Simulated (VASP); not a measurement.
Runs of VASP 6.6.1 on HgSe. Symmetry: F-43m, No. 216, cubic system. The conventional cell has a = 6.072 Å, b = 6.072 Å, c = 6.072 Å, α = 90.00°, β = 90.00°, γ = 90.00°. Hg (site symmetry -43m) is surrounded by 4 Se at 2.63 Å. Se (site symmetry -43m) has 4 Hg at 2.63 Å as nearest neighbours. 

```csv
task,level,potentials or basis,spin,gap on the mesh (eV),pressure (GPa)
single point,r2SCAN,"VASP PAW PBE potentials, release 64 (Hg, Se)",off,none,3.4
electric field gradients,LDA,"VASP PAW LDA potentials, release 64 (Hg, Se)",off,none,0.3
single point,LDA,"VASP PAW LDA potentials, release 64 (Hg, Se)",off,none,0.2
single point,PBE,"VASP PAW PBE potentials, release 64 (Hg, Se)","non-collinear, zero start, SOC",-,(a)
```

Alike in all rows: cell as given; k mesh 8 × 8 × 8; cutoff (eV) 520; smearing fermi-dirac 0.01 eV.

Task: Fill in the values left out.

Result: (a) 4.8.

Caveats: the PAW data sets were made with another functional, which shifts forces and pressure a little (some runs).

A k mesh can miss the band edges, and rows without SOC leave out spin-orbit coupling on Hg, Se.

A gap of «none» marks a metal or a gap under the smearing width.

Timing: 4 timed runs behind this (inputs of 2 atoms) took 17 s to 2.1 min of wall time each, on one MPI rank of Intel Xeon Platinum 8488C (Sapphire Rapids). For example: LDA single point, 17 s; r2SCAN single point, 59 s; PBE single point with spin-orbit coupling, 2.1 min. Each time covers all that its run computed. The hosts were shared, so the times are rough.
